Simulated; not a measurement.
GdP2Ru2:

```xyz
5
Lattice="-2.0202 2.0202 4.8295 2.0202 -2.0202 4.8295 2.0202 2.0202 -4.8295" Properties=species:S:1:pos:R:3 pbc="T T T"
Gd    0.0000    0.0000    0.0000
Ru    0.0000    2.0202    2.4147
Ru    2.0202    0.0000    2.4147
P     0.0000    0.0000    6.0617
P     0.0000    0.0000    3.5972
```

The cell comes from a database or a generator and needn't be the stable form of this composition.

```yaml
Program: an electronic-structure code
Task: single point
Functional: PBE
Potentials_or_basis: built-in PAW
Cutoff: "420 eV (not typed: the program's choice for these potentials)"
k_mesh: 9 × 9 × 9
Occupations: fermi-dirac, width 0.05 eV
Spin: collinear spin, ferromagnetic start
Starting_moments: "[7.0, 1.0, 1.0, 0.0, 0.0] μB"
```

On this cell: pressure 2.9 GPa; largest force 0.239 eV/Å; net moment 6.98 μB per cell; site moments Gd +6.92; Ru +0.01; P -0.01 μB; band gap on the k mesh none (metal or under the smearing width).

The same run follows on a disturbed copy (atoms moved at random, drawn with an rms of 0.05 Å):

```
CELL_PARAMETERS angstrom
-2.02023 2.02023 4.82947
2.02023 -2.02023 4.82947
2.02023 2.02023 -4.82947
ATOMIC_POSITIONS crystal
Gd 0.00126 0.00129 0.99845
Ru 0.74683 0.23777 0.49320
Ru 0.25951 0.75411 0.50927
P 0.61243 0.62002 0.98827
P 0.37274 0.38024 0.00614
```

Q: What changes?

A: The energy (extrapolated to zero smearing) moves by +9.0 meV/atom; pressure 1.8 GPa; largest force 0.691 eV/Å; net moment 6.96 μB per cell; site moments Gd +6.91; Ru +0.00; P -0.01 μB; band gap on the k mesh none (metal or under the smearing width).

Forces in eV/Å, atoms in the order of the input:
```
Gd   0.038 -0.060 -0.273
Ru   0.584  0.157  0.108
Ru  -0.208 -0.656 -0.059
P   -0.122  0.525  0.378
P   -0.292  0.034 -0.155
```

Stress tensor (GPa, compression positive):
```
 2.15  0.13 -0.20
 0.13  2.13 -0.73
-0.20 -0.73  1.27
```

Caveats: spin-orbit coupling is left out, which moves the levels of the heavy elements; a cell with one magnetic atom can't hold antiferromagnetic order, which such compounds often take; without U or exact exchange the f levels are misplaced, which can close gaps and shift moments and volumes.

Timing: of two timed runs behind this (PBE single point; inputs of 5 atoms), the shorter took 46 s of wall time and the longer 8.1 min, on 2 threads of Arm Neoverse N1. Launch command: `dft run input.yaml --threads 2 --pin off --max-ram 5120MiB --backend cpu --events-out ev --progress --plain --runs-dir out`. The hosts were shared, and the program was a development build.
